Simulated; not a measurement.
Structure: an 8-atom cell of Mg3ZnO4 (P4/mmm) from a materials database, at its r2SCAN minimum. Space group P4/mmm (No. 123), tetragonal; conventional cell a = 2.987 Å, c = 8.439 Å, 9.41 Å³ an atom. Mg has 6 O at 2.11 Å; Mg has 6 O at 2.09–2.11 Å; Zn has 6 O at 2.11–2.13 Å; O has 5 Mg at 2.09–2.11 Å and 1 Zn at 2.13 Å; O has 2 Mg at 2.11 Å and 4 Zn at 2.11 Å; O has 6 Mg at 2.11 Å.

```cif
data_structure
_symmetry_space_group_name_H-M 'P 1'
_symmetry_Int_Tables_number 1
_cell_length_a 2.9865
_cell_length_b 2.9865
_cell_length_c 8.4389
_cell_angle_alpha 90.000
_cell_angle_beta 90.000
_cell_angle_gamma 90.000
_cell_volume 75.27
loop_
_atom_site_label
_atom_site_type_symbol
_atom_site_fract_x
_atom_site_fract_y
_atom_site_fract_z
_atom_site_occupancy
Mg1 Mg 0.50000 0.50000 0.75051 1
Mg2 Mg 0.00000 0.00000 0.50000 1
Mg3 Mg 0.50000 0.50000 0.24949 1
Zn1 Zn 0.00000 0.00000 0.00000 1
O1 O 0.00000 0.00000 0.25239 1
O2 O 0.50000 0.50000 0.00000 1
O3 O 0.00000 0.00000 0.74761 1
O4 O 0.50000 0.50000 0.50000 1
```

3 runs of the program on this cell differ in the functional (and in the settings that go with it). Levels are in eV from each run's valence top; v1 is the last filled band, c1 the first empty one.

Run A, mean stress 0.0 GPa (compression positive):

| point | v4 | v3 | v2 | v1 | c1 | c2 |
| --- | --- | --- | --- | --- | --- | --- |
| Γ | -1.61 | -1.08 | -1.03 | -1.03 | 3.37 | 6.91 |
| X | -1.55 | -1.54 | -0.57 | 0.00 | 7.07 | 7.50 |
| M | -2.42 | -2.42 | -2.34 | -2.26 | 6.25 | 9.74 |
| Z | -1.43 | -1.43 | -1.09 | -1.09 | 4.09 | 5.77 |

Run B, mean stress 0.0 GPa (compression positive):

| point | v4 | v3 | v2 | v1 | c1 | c2 |
| --- | --- | --- | --- | --- | --- | --- |
| Γ | -1.53 | -0.89 | -0.85 | -0.85 | 5.26 | 8.87 |
| X | -1.46 | -1.40 | -0.55 | 0.00 | 8.91 | 9.32 |
| M | -2.38 | -2.35 | -2.35 | -2.28 | 8.39 | 11.51 |
| Z | -1.27 | -1.27 | -0.94 | -0.94 | 6.04 | 7.59 |

Run C, mean stress -0.1 GPa (compression positive):

| point | v4 | v3 | v2 | v1 | c1 | c2 |
| --- | --- | --- | --- | --- | --- | --- |
| Γ | -1.52 | -0.90 | -0.85 | -0.85 | 4.53 | 8.11 |
| X | -1.45 | -1.39 | -0.55 | 0.00 | 8.16 | 8.57 |
| M | -2.36 | -2.34 | -2.34 | -2.27 | 7.64 | 10.75 |
| Z | -1.26 | -1.26 | -0.94 | -0.94 | 5.30 | 6.84 |

Problem. Match the runs to r2SCAN, HSE06, PBE0.

Solution. A is r2SCAN, B is PBE0, C is HSE06. In order of the gap: r2SCAN 3.37, HSE06 4.53, PBE0 5.26 eV.

No spin polarisation and no zero-point or thermal motion.

The stress of a hybrid is loosely converged in these runs.

The meshes of the hybrids are coarse, so their gaps aren't converged to the digits shown.

Wall-clock times with 8 atoms in the input: PBE band structure, 8.8 s; r2SCAN single point, 13 s; PBE relaxation, 19 s; r2SCAN relaxation, 45 s; PBE0 single point, 3.2 min; HSE06 single point, 3.5 min. They ran on 4 threads of AMD EPYC (Zen 3). Launch command: `dft run input.yaml --threads 4 --pin off --max-ram 6451MiB --backend cpu --events-out ev --progress --plain --runs-dir out`. This isn't a like-for-like benchmark. The hosts were shared with other jobs. The program was a development build.
